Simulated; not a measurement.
The system is CSO.

```
S O C
1.0
     2.60072   -3.62786    0.00000
     2.60072    3.62786    0.00000
    -0.93099    0.00000    4.14162
S O C
1 1 1
Direct
  0.31168 0.31168 0.99850
  0.78374 0.78374 0.43643
  0.58039 0.58039 0.24835
```

The cell comes from a database or a generator and needn't be the stable form of this composition.

Base run:

* Program: an electronic-structure code
* Functional: PBEsol
* Potentials or basis: all-electron LAPW, scalar-relativistic
* Cutoff: 786 eV (chosen from the basis error)
* Basis error allowed: 0.002 eV/atom
* k mesh: 7 × 7 × 7
* Occupations: fermi-dirac, width 0.05 eV
* Spin: no spin polarisation

Its results: band gap on the k mesh 4.91 eV, indirect (least direct gap 4.98 eV); pressure -0.7 GPa; largest force 1.015 eV/Å.

Question: The run is repeated on the same cell with these changes: functional from PBEsol to r2SCAN. What comes out?

Answer: Band gap on the k mesh 5.37 eV, indirect (least direct gap 5.45 eV); pressure -1.7 GPa; largest force 1.686 eV/Å.

r2SCAN gives the wider gap, since meta-GGAs in the generalised Kohn-Sham scheme recover part of the derivative discontinuity.

Caveats: forces of over 1 eV/Å show positions far from the minimum, so gaps and moduli don't describe the material at rest.

Wall times with 3 atoms in the input: PBEsol band structure, 4.1 min; r2SCAN band structure, 4.8 min. They ran on 2 threads of AMD EPYC 7R43 (Zen 3). Launch command: `dft run input.yaml --threads 2 --pin off --max-ram 8192MiB --backend cpu --events-out ev --progress --plain --runs-dir out`. Each time covers all that its run computed. The hosts were shared, and the program was a development build.
